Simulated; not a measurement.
A (001) slab of Ge (P6_3/mmc (No. 194)), 8 planes, outer planes Ge (top) and Ge (bottom), with 8 atoms (Ge8) in a surface cell of A = 14.262 Å², as cut from the bulk:

```yaml
crystal:
  lattice:
    - [4.05816, 0.00000, 0.00000]
    - [-2.02908, 3.51447, 0.00000]
    - [0.00000, 0.00000, 25.87926]
  atoms:
    - { symbol: Ge, position: [0.33333, 0.66667, 0.28981] }
    - { symbol: Ge, position: [0.66667, 0.33333, 0.32228] }
    - { symbol: Ge, position: [0.66667, 0.33333, 0.41911] }
    - { symbol: Ge, position: [0.33333, 0.66667, 0.45159] }
    - { symbol: Ge, position: [0.33333, 0.66667, 0.54841] }
    - { symbol: Ge, position: [0.66667, 0.33333, 0.58089] }
    - { symbol: Ge, position: [0.66667, 0.33333, 0.67772] }
    - { symbol: Ge, position: [0.33333, 0.66667, 0.71019] }
```

All numbers below come from an electronic-structure code, DFT PBE, scalar-relativistic, plane waves, PAW. Plane waves to 420 eV, a k mesh through Γ of 9×9×1 on the computed 8-atom cell and Gaussian smearing (0.10 eV); no spin polarisation. The cell repeats along c with a dipole correction in the vacuum.

Against the same 8 atoms in the bulk, the slab as cut lies 1.953 eV higher and the relaxed slab 1.941 eV higher.

Question: Work out the surface energy before and after relaxation.

Answer: The slab has two faces, so γ = (E_slab − N·E_bulk)/(2A), the mean of both. As cut: 1.953/(2 × 14.262) = 0.0685 eV/Å², and 1 eV/Å² = 16.02 J/m², so γ = 1.10 J/m². Relaxed: 1.941/(2 × 14.262) = 0.0680 eV/Å² = 1.09 J/m². Relaxation recovers 0.6 % of the cost of cutting.

Question: What is the ideal work of this cut, per area?

Answer: Griffith's ideal work is 2γ: 2.19 J/m² if the new faces stay rigid, 2.18 J/m² if they relax. Other cuts parallel to this plane can cost less. One thickness was run, 8 planes, so γ can still shift with it.

The reference crystal is a form of Ge, which isn't its usual structure.

Wall time of the runs, where recorded: PBE single point (2 runs, 4 to 8 atoms), 5.6 to 33 s each on one thread of virtual AMD Turin (Zen 5); PBE cell relaxation (4 atoms), 22 s on one thread of Arm Neoverse V2; PBE relaxation (8 atoms), 2.3 min on one thread of virtual AMD Turin (Zen 5). Launch command: `dft run input.yaml --threads 1 --pin off --max-ram 2560MiB --backend cpu --events-out ev --progress --plain --runs-dir out`. Each time covers all that its run computed. The hosts were shared, and the program was a development build.
